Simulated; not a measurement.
# TiAs: the effect of Hubbard term

TiAs:

```
As Ti
1.0
     3.68019    0.00000    0.00000
    -1.84009    3.18714    0.00000
     0.00000    0.00000    6.02367
As Ti
2 2
Cartesian
  0.0000 2.1248 1.5059
  1.8401 1.0624 4.5178
  0.0000 0.0000 0.0000
  0.0000 0.0000 3.0118
```

The cell is a database's computed one.

Alike in all runs:

* Program: an electronic-structure code
* Task: projected density of states
* Functional: r2SCAN
* Potentials or basis: built-in PAW
* Cutoff: 500 eV (not typed: the program's choice for these potentials)
* k mesh: 8 × 8 × 5
* Occupations: fermi-dirac, width 0.05 eV
* Spin: no spin polarisation
* Hubbard projectors: ortho-atomic (the default)
* Double counting: fll (the default)

One run gave: pressure 15.4 GPa. Which Hubbard term did it use?
A. none
B. Ti d U = 3 eV
C. Ti d U = 8 eV
D. Ti d U = 2 eV
E. Ti d U = 4 eV

C.

```tsv
Hubbard term	pressure (GPa)
none	-0.1
Ti d U = 1 eV	0.9
Ti d U = 2 eV	2.1
Ti d U = 3 eV	3.7
Ti d U = 4 eV	5.8
Ti d U = 5 eV	8.0
Ti d U = 6 eV	10.5
Ti d U = 8 eV	15.4
```

Caveats: the PAW data sets come from PBE, with cores solved anew for the run's functional, which leaves a small shift of forces and pressure; the density of states is complete only up to the lowest level of the last band computed; U without spin polarisation on a metal has little footing (some runs); the U is typed as a test and isn't derived for this compound (some runs).

Cost: 8 timed runs behind this (inputs of 4 atoms) took 5.6 to 7 s of wall time each (median 6.7 s), on 2 threads of Intel Xeon 6975P-C (Granite Rapids). Launch command: `dft run input.yaml --threads 2 --pin off --max-ram 5632MiB --backend cpu --events-out ev --progress --plain --runs-dir out`. The hosts were shared, and the program was a development build.
